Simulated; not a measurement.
A plane-wave DFT run (scalar-relativistic PAW potentials unless the input names others): input and command.

```yaml
crystal:
  lattice:
    - [-3.0524116575, 3.0524116575, 3.0524116575]
    - [3.0524116575, -3.0524116575, 3.0524116575]
    - [3.0524116575, 3.0524116575, -3.0524116575]
  atoms:
    - { symbol: Ga, position: [0.25, 0.625, 0.375] }
    - { symbol: Ga, position: [0.375, 0.25, 0.625] }
    - { symbol: Ga, position: [0.75, 0.875, 0.125] }
    - { symbol: Ga, position: [0.125, 0.75, 0.875] }
    - { symbol: Ga, position: [0.625, 0.375, 0.25] }
    - { symbol: Ga, position: [0.875, 0.125, 0.75] }
basis:
  ecutwfc: 500
kpoints:
  mp_grid: { grid: [8, 8, 8] }
hamiltonian:
  xc: r2scan
scf:
  occupations: { method: gaussian, width: 0.1 }
  max_iter: 60
output:
  forces: true
  eigenvalues: true
  stress: true
magnetization:
  spin_polarized: many
```

```bash
dft run input.yaml --threads 1 --pin off --max-ram 2560MiB --backend cpu --events-out ev --progress --plain --runs-dir out
```

Task: What is wrong with this input?

Result: The program refuses it, because of a value of the wrong type (magnetization.spin_polarized: not typed → "many"). Without that key it is accepted.

Abridged log:
```
Error: YAML parse error: error: line 27 column 19: invalid boolean (strict mode expects true/false)
  --> <input>:27:19
   |
25 |   stress: true
26 | magnetization:
27 |   spin_polarized: many
   |                   ^ invalid boolean (strict mode expects true/false)
```